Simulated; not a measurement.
## LiVS2 (P-3m1): electronic heat capacity from the density of states

All numbers below come from DFT PBE, scalar-relativistic, plane waves, PAW.

Plane waves to 420 eV, a k mesh through Γ of 15×15×8 on the computed 4-atom cell and Gaussian smearing (0.10 eV); collinear spin from starting moments 0 1.84 0 0 μB.

Relaxed cell: P-3m1, a = 3.479 Å, b = 3.479 Å, c = 6.048 Å, α = 90.00°, β = 90.00°, γ = 120.00°, 4 atoms in the primitive cell. Whether it is the stable form of this composition wasn't checked.

The density of states at the Fermi level is 3.256 states/eV in the cell of 4 atoms (1 formula unit; both spins, tetrahedra on a 23×23×12 mesh). The run ends with a moment of 2.00 μB a cell (largest on a site 1.67 μB), and the figure is for this state; a paramagnetic sample can have a quite different one. Another magnetic order, if the compound takes it, can change N(E_F) and the shape of the cell a good deal, and may open a gap, where γ is close to zero.

Q: What Sommerfeld coefficient does this give?

A: Per formula unit N(E_F) = 3.256 states/eV. γ = (π²/3) k_B² N(E_F) N_A = 2.357 mJ/(mol K²) per state/eV, so γ = 7.7 mJ/(mol K²), a mole of formula units. This is the bare band result: a measured γ of the same phase and magnetic order is as a rule larger by a factor 1 + λ from phonons and spin fluctuations. N(E_F) at one energy is sensitive to the mesh where the density of states has sharp peaks.

The cell holds one magnetic atom, so it can only be ferromagnetic; an antiferromagnetic order may lie lower.

Only this magnetic start was tried.

Cost: 1 run of about 1.7 core-minutes, on Arm Neoverse V2 (shared hosts).